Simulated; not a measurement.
**Mg₂MnAl₃S₈: Electric field gradients**

The cell is a Materials Project structure (computed, not necessarily an observed phase).

Space group C2/m (No. 12); a = 12.5446, b = 7.2472, c = 7.2616 Å, β = 125.19°.

```
site  Wyckoff  site symmetry       x       y       z
  Mg       4i              m  0.6249  0.0000  0.8746
  Mn       2a            2/m  0.0000  0.0000  0.0000
 Al4       4f             -1  0.2500  0.2500  0.5000
 Al5       2c            2/m  0.0000  0.0000  0.5000
  S7       8j              1  0.4870  0.7269  0.7339
  S8       4i              m  0.2393  0.0000  0.2651
  S9       4i              m  0.2381  0.0000  0.7142
```

One atom of each set is listed; the run and its k-mesh use a cell of 14 atoms with edges of 7.24, 7.24, 7.26 Å.

All values are calculated (DFT, PBE+U (U = 2.9 eV on Mn d), plane waves and PAW, scalar-relativistic, collinear spin, 420 eV cutoff, Γ-centred 6×6×6 k-points, Fermi–Dirac smearing 0.05 eV), not measured. Start moments as typed (μB): 4 on each Mn, none on the rest.

V_zz is the principal component of the electric field gradient with the largest magnitude, η = (V_xx − V_yy)/V_zz and C_Q = eQV_zz/h.

25Mg: I = 5/2, Q = 199.4 mb; ⁵⁵Mn: I = 5/2, Q = 330.0 mb; 27Al: I = 5/2, Q = 146.6 mb; ³³S: I = 3/2, Q = -69.40 mb. Q values from Pyykkö, Mol. Phys. 116, 1328 (2018).

| site | atoms | first shell | V_xx, V_yy, V_zz (10²¹ V/m²) | η | C_Q (MHz) |
| --- | --- | --- | --- | --- | --- |
| Mg | 2 | 4 S at 2.43–2.44 Å | 0.059, 0.075, -0.13 | 0.13 | -0.646 |
| Mn | 1 | 6 S at 2.46–2.47 Å | 0.44, 0.44, -0.88 | 0.00 | -7.00 |
| Al4 | 2 | 6 S at 2.44–2.45 Å | 0.091, 0.23, -0.32 | 0.44 | -1.15 |
| Al5 | 1 | 6 S at 2.44–2.45 Å | 0.087, 0.23, -0.32 | 0.45 | -1.12 |
| S7 | 4 | 1 Mg at 2.43 Å, 2 Al at 2.44 Å, 1 Mn at 2.47 Å | 0.020, 1.93, -1.95 | 0.98 | 3.27 |
| S8 | 2 | 1 Mg at 2.43 Å, 2 Al at 2.44 Å, 1 Mn at 2.46 Å | -0.10, -2.02, 2.12 | 0.90 | -3.55 |
| S9 | 2 | 1 Mg at 2.44 Å, 3 Al at 2.45 Å | 0.64, 0.65, -1.29 | 0.00 | 2.17 |

At S9 V_zz points along its one bond to Mg (within 1°).

The largest force is 0.3 eV/Å, so the atoms aren't at the calculated equilibrium and relaxing them would move these values. With no gap above 0.1 eV, as in a metal, the gradients converge slowly in k; expect changes of a tenth or more on a denser mesh. Semilocal functionals make gaps too small and can close them, so the real compound need not be a metal. All moments are parallel here, as the start or the cell imposes; many such compounds order antiparallel, where fields and spin densities carried over to other atoms largely cancel. The magnetic order is the one that the run reached from its start moments, not necessarily the measured one. Where η is near 1 the sign of V_zz means little.

The run behind this (14 atoms in its input) took 5.1 min (wall time) on one thread of Arm Neoverse V2, with a peak memory of 2.1 GiB. The command was `dft run input.yaml --threads 1 --pin off --max-ram 3072MiB --backend cpu --events-out ev --progress --plain --runs-dir out`. The host was shared with other jobs. The program was a development build.
